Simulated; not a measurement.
Gap bowing between HfO₂ and SnO₂

Plane-wave DFT, PBE, scalar-relativistic PAW potentials, cutoff 420 eV, no spin-orbit coupling; no spin polarisation. Sn takes a share x of the Hf sites in ordered cells of 12 atoms, both ends in space group P4_2/nmc (not the usual structure of HfO₂ or SnO₂); cell and atoms relaxed, the order of lowest energy found at each x, Kohn–Sham gaps over the whole zone.

| x | space group | V (Å³/atom) | gap (eV) |
| --- | --- | --- | --- |
| 0.000 | P4_2/nmc | 11.397 | 4.670 |
| 0.250 | P-42m | 11.348 | 3.811 |
| 0.500 | Pban | ? | ? |
| 0.750 | P-42m | 11.764 | 1.591 |
| 1.000 | P4_2/nmc | 11.901 | 0.785 |

Q: Fit the bowing parameter and predict the missing row.

A: With E_g(x) = (1 − x)E_A + xE_B − b x(1 − x), the given alloys yield b = -0.60 eV at x = 0.250, 0.88 eV at x = 0.750; least squares gives b = 0.14 eV. At x = 0.500 the line stands at 2.728 eV and the fit at 2.693 eV; the run gave 2.791 eV. The miss is 98 meV: this row alone gives b = -0.25 eV, so one b doesn't serve. Each small cell has its own order, and the band or valley that sets the gap can change along the series. Another order at x = 0.500 has a gap of 1.778 eV against 2.791 eV, so the order alone moves the gap by 1.01 eV. A linear mix of volumes gives 11.649 Å³/atom against 11.510 (-1.2 %).

Spin-orbit coupling, left out, matters for bands of heavy elements.

Cost: about 70 core-minutes for the runs cited, on Arm Neoverse N1 (shared hosts).